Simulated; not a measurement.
## Bi: the effect of target pressure

The system is Bi.

```
Bi
1.0
     2.26750    1.30914    3.93800
    -2.26750    1.30914    3.93800
     0.00000   -2.61828    3.93800
Bi
2
Direct
  0.76600 0.76600 0.76600
  0.23400 0.23400 0.23400
```

Alike in all runs:

```yaml
Program: an electronic-structure code
Task: relaxation of cell and atoms
Functional: r2SCAN
Potentials_or_basis: built-in PAW
Cutoff: "500 eV (not typed: the program's choice for these potentials)"
k_mesh: 7 × 7 × 7
Occupations: fermi-dirac, width 0.05 eV
Spin: no spin polarisation
```

Each run relaxes the cell or the atoms first.

Q: One run gave: relaxed volume 23.54 Å³/atom; gap on the mesh none. Which target pressure did it use?
A. 2 GPa
B. 30 GPa
C. 0 GPa
D. 10 GPa
E. 5 GPa

A: B.

| target pressure | relaxed volume (Å³/atom) | gap on the mesh (eV) |
| --- | --- | --- |
| 0 GPa | 36.44 | 0.15 |
| 2 GPa | 34.37 | 0.31 |
| 5 GPa | 32.39 | 0.45 |
| 10 GPa | 30.22 | 0.37 |
| 20 GPa | 27.45 | none |
| 30 GPa | 23.54 | none |

Caveats: the plane-wave basis is chosen anew once the cell has moved, so the energies of steps on either side of that aren't comparable; the PAW data sets come from PBE, with cores solved anew for the run's functional, which leaves a small shift of forces and pressure; odd divisions of the mesh miss points on the zone boundary, where band edges often lie, so the gap on the mesh can be too wide (some runs); spin-orbit coupling is left out, which as a rule narrows the gap of such compounds by several tenths of an eV (some runs); the volume moved by over 15 % (some runs); spin-orbit coupling is left out, which moves the levels of the heavy elements (some runs).

A k mesh can miss the band edges.

A gap of «none» marks a metal or a gap under the smearing width.

Run times: 6 timed runs behind this (r2SCAN cell relaxation; inputs of 2 atoms) took 24 s to 1.8 min of wall time each (median 38 s), on 2 threads of Arm Neoverse V2. Launch command: `dft run input.yaml --threads 2 --pin off --max-ram 5632MiB --backend cpu --events-out ev --progress --plain --runs-dir out`. The hosts were shared with other jobs. The program was a development build.
